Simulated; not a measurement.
## CrAgO₂: levels along high-symmetry lines

```
Cr Ag O
1.0
     1.49250    0.86170    6.17000
    -1.49250    0.86170    6.17000
     0.00000   -1.72339    6.17000
Cr Ag O
1 1 2
Direct
  0.50000 0.50000 0.50000
  0.00000 0.00000 0.00000
  0.11190 0.11190 0.11190
  0.88810 0.88810 0.88810
```

Atom numbers follow the list: Cr1, Ag2, O3, O4.

The cell is COD entry 7209332, as deposited and not checked against the literature; nothing was relaxed.

Semilocal functionals without U often leave such compounds metallic or with too small a gap, and the real magnetic order may differ.

The magnetic state is the one reached from the start moments; no search over orders was made, so it needn't be the ground state.

All numbers below come from an electronic-structure code, DFT, PBE, all-electron LAPW, scalar-relativistic.

The runs use a Γ-centred 13×13×13 k mesh, Fermi–Dirac smearing of 0.03 eV, basis error target 1 meV/atom, spin-polarised from start moments Cr1 3 μB, ending with a cell moment of 3.00 μB.

Points in fractions of the reciprocal vectors of this cell: Γ (0, 0, 0), T (0.5, 0.5, 0.5), H2 (0.82, 0.18, 0.5), H0 (0.5, -0.18, 0.18), L (0.5, 0, 0), S0 (0.34, -0.34, 0), S2 (0.66, 0, 0.34), F (0.5, 0, 0.5). The path joins them by straight lines in the order Γ–T–H2–H0–L–Γ–S0–S2–F; legs that retrace an earlier one aren't tabulated. Energies are in eV from the top of the valence band.

Problem. List the spin-down levels at Γ between -5 and 5 eV.

Solution. -4.35 (×2), -3.81, -3.24 (×2), -2.62 (×2), 0.63, 1.95 (×2), 3.06, 4.19 (×2).

Problem. List the spin-up levels at Γ between -5 and 5 eV.

Solution. -4.37 (×2), -3.85, -3.39 (×2), -2.63 (×2), -1.16 (×2), -1.01, 1.46, 2.93 (×2).

Problem. List the spin-up levels at H2 between -5 and 5 eV.

Solution. -4.95, -4.76, -4.23, -4.03, -3.60, -3.03, -1.78, -1.01, -0.26, -0.01, 2.37, 2.41.

Problem. What is the band gap?

Solution. 0.63 eV, indirect from the line S2 (0.66, 0, 0.34)–F (0.5, 0, 0.5) to Γ.

Kohn–Sham gaps of semilocal functionals usually fall short of measured ones.

Cost: the run behind this (4 atoms in its input) needed 10 min on one thread (processor not recorded). The program was a development build.
